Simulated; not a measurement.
Input and command of a calculation (plane waves; scalar-relativistic PAW potentials unless the input names others):

```yaml
crystal:
  lattice:
    - [-3.0786153856, 0.0, 0.0]
    - [-1.5393076928, -2.6661591324, 0.0]
    - [0.0, 0.0, 9.4965143614]
  atoms:
    - { symbol: Ta, position: [0.6666666667, 0.6666666667, 0.1250725597] }
    - { symbol: Ta, position: [0.6666666667, 0.6666666667, 0.6329701943] }
    - { symbol: Ta, position: [0.3333333333, 0.3333333333, 0.8907227094] }
    - { symbol: Ta, position: [0.3333333333, 0.3333333333, 0.3828250748] }
    - { symbol: "N", position: [0.0, 0.0, 0.2539488173] }
    - { symbol: "N", position: [0.0, 0.0, 0.7618464518] }
basis:
  ecutwfc: 420
kpoints:
  mp_grid: { grid: [17, 17, 5] }
hamiltonian:
  xc: pbesol
scf:
  occupations: { method: gaussian, width: 0.15 }
  max_iter: 5
output:
  forces: true
  eigenvalues: true
  stress: true
```

```bash
dft run input.yaml --threads 2 --pin off --max-ram 5120MiB --backend cpu --events-out ev --progress --plain --runs-dir out
```

Abridged log:
```
Basis set: ecut = 420 eV, 1507 PW (Γ), exchange–correlation on 48×48×128 points (8 copies of the dense FFT grid, shifted against one another)
Bands: 38, of which v1, the nominal top of the filled ones, is band 31 counted from 1 (30 counted from 0)
Symmetry: 12 space group operations
k-points: 147 of 1445
SCF iter   1: F=—  HF=-39988.505565 eV  |F-HF|=—  |Δ(HF+E_count)|=         —  Δρ=1.05e-2  dr2=7.19e-2  ethr=1.77e-3  ⟨swp⟩=4.9  Hψ=21704  notcnv=0
SCF iter   2: F=—  HF=-39988.490124 eV  |F-HF|=—  |Δ(HF+E_count)|=   1.54e-2  Δρ=3.65e-3  dr2=1.30e-2  ethr=1.16e-4  ⟨swp⟩=2.0  Hψ=7856  notcnv=0  defer=1
SCF iter   3: F=—  HF=-39988.488467 eV  |F-HF|=—  |Δ(HF+E_count)|=   1.66e-3  Δρ=2.12e-3  dr2=5.35e-3  ethr=2.10e-5  ⟨swp⟩=6.0  Hψ=28674  notcnv=0
SCF iter   4: F=—  HF=-39988.487192 eV  |F-HF|=—  |Δ(HF+E_count)|=   1.28e-3  Δρ=2.35e-4  dr2=3.81e-5  ethr=8.63e-6  ⟨swp⟩=4.8  Hψ=29285  notcnv=0
SCF iter   5: F=—  HF=-39988.487189 eV  |F-HF|=—  |Δ(HF+E_count)|=   2.53e-6  Δρ=3.40e-5  dr2=1.92e-6  ethr=6.15e-8  ⟨swp⟩=2.8  Hψ=19161  notcnv=0
```

Question: What should be changed?

Answer: The fault is too few SCF iterations (scf.max_iter: not typed → 5, the first being the value of the sound run). Setting it back cures it. The log, from which this was withheld above, says: «Error: did not converge after 5 iterations: dr2 = 1.92e-6 (threshold 1.00e-7), under the density mixer `msr1`, which `scf.mixing.algorithm: auto` chose by the deck's other keys (type `scf.mixing.algorithm: msr1` to keep it); raise `scf.max_iter`, which need not help a stalled SCF, or adjust the mixing (`scf.mixing`) or, under a smearing, its width (`scf.occupations.width` …» The run stopped without converging. A reference run from the same start on usual settings converged with pressure 4.39 GPa, largest force 1.322 eV/Å, no gap on the mesh.

The run took 11 s on 2 threads of Arm Neoverse V2, with other jobs on the host, peak memory 0.52 GiB.